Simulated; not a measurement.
# BaCo$_{2}$As$_{2}$: experiment and calculation

**What was measured.**

“Crystallographic, Electronic, Thermal and Magnetic Properties of Single-Crystal SrCo2As2”, 2013, arxiv:1306.5222 quotes, for a bulk crystal of BaCo2As2: lattice constant a 3.958 ± 0.005 Å.

From “KCo2As2: A New Portal for the Physics of High-Purity Metals”, 2022, arxiv:2201.10325, for a bulk crystal of BaCo2As2: lattice constant c 12.6696 ± 0.00009 Å.

How close the calculation comes is told below.

Theory: DFT PBE, scalar-relativistic, plane waves, PAW.

Settings: cutoff 420 eV, Γ-centred mesh 12×12×12 on the computed 5-atom cell, Gaussian smearing of 0.10 eV; collinear spin from starting moments 0 0.52 0.52 0 0 μB.

Relaxed structure, symmetry kept:

```
Ba Co As
1.0
    -1.98354    1.98354    6.29955
     1.98354   -1.98354    6.29955
     1.98354    1.98354   -6.29955
Ba Co As
1 2 2
Direct
  0.00000 0.00000 0.00000
  0.75000 0.25000 0.50000
  0.25000 0.75000 0.50000
  0.65318 0.65318 0.00000
  0.34682 0.34682 0.00000
```

| Item | Value |
| --- | --- |
| Space group | I4/mmm (No. 139) |
| Volume per atom | 19.83 Å³ |
| Formation energy from the elements' standard states (uncorrected) | -0.622 eV/atom |
| Kohn–Sham band gap | none (metal) |
| Density of states at the Fermi level | 3.49 states/eV per cell |
| Löwdin character within 0.5 eV of the Fermi level | Co 3d 59 %, As 4p 23 %, unprojected 13 % |
| Bader charges (e) | Ba (1 in the cell) 1.23, Co (2 in the cell) 0.07, As (2 in the cell) -0.68 |
| Total moment | 0.98 μB per cell |
| Site moments (μB; atoms counted from 1 over the whole cell) | Co (atom 2) 0.47, Co (atom 3) 0.47 |

Spin-orbit coupling is left out, which matters for the bands of heavy elements.

Only this magnetic start was tried.

Measured lattice constant a of BaCo2As2: 3.958 Å (quoted in the paper above). This calculation gives 3.967 Å (+0.2 %). 3 values of this kind are on record (3.9536 to 3.958 Å); this one was drawn at random among those near their median, those with a stated uncertainty first. Against the measured lattice constant c of BaCo2As2, 12.6696 Å (quoted in the paper above), the calculated 12.599 Å is off by -0.6 %. 3 values of this kind are on record (12.641 to 12.67 Å); this one was drawn at random among those near their median, those with a stated uncertainty first. The calculation is for 0 K without zero-point motion.

Cost: 1 run of about 6.5 core-minutes, on Arm Neoverse V1 (shared hosts).